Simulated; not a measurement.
A plane-wave DFT run (scalar-relativistic PAW potentials unless the input names others): input and command.

```yaml
crystal:
  lattice:
    - [4.2945604825, 0.0, 0.0]
    - [-2.1472802413, 3.719198476, 0.0]
    - [0.0, 0.0, 26.4730210673]
  atoms:
    - { symbol: As, position: [0.3333333333, 0.6666666667, 0.2833072954] }
    - { symbol: In, position: [0.6666666667, 0.3333333333, 0.316792362] }
    - { symbol: As, position: [0.6666666667, 0.3333333333, 0.4166074096] }
    - { symbol: In, position: [0.3333333333, 0.6666666667, 0.4500924762] }
    - { symbol: As, position: [0.3333333333, 0.6666666667, 0.5499075238] }
    - { symbol: In, position: [0.6666666667, 0.3333333333, 0.5833925904] }
    - { symbol: As, position: [0.6666666667, 0.3333333333, 0.683207638] }
    - { symbol: In, position: [0.3333333333, 0.6666666667, 0.7166927046] }
basis:
  ecutwfc: 420
kpoints:
  mp_grid: { grid: [9, 9, 1] }
hamiltonian:
  xc: pbesol
scf:
  occupations: { method: fermi_dirac, width: 0.3 }
  n_extra_bands: 0
  max_iter: 60
output:
  forces: true
  eigenvalues: true
  stress: true
efield:
  axis: 3
  dipole_correction: true
  ramp_width: 0.04
```

```bash
dft run input.yaml --threads 1 --pin off --max-ram 2560MiB --backend cpu --events-out ev --progress --plain --runs-dir out
```

**Question.** What is wrong with this input?

**Answer.** The program refuses it, because of too few bands (scf.n_extra_bands: not typed → 0). Also changed, but not at fault: scf.occupations: {"method": "gaussian", "width": 0.1} → {"method": "fermi_dirac", "width": 0.3}. With the sound run's settings it is accepted.

Abridged log:
```
Error: inconsistent input (scf.n_extra_bands, scf.occupations.method): n_bands = 56 leaves no empty band above the 56 bands per channel that the deck's 112 electrons occupy, and the occupations search for the Fermi level (a smearing at a finite width, or tetrahedra): a level found among occupied bands alone can fill a metal as an insulator; raise scf.n_extra_bands until at least 57 bands are solved (omitted, it auto-derives to 78) (see scf.n_extra_bands in the input reference)
```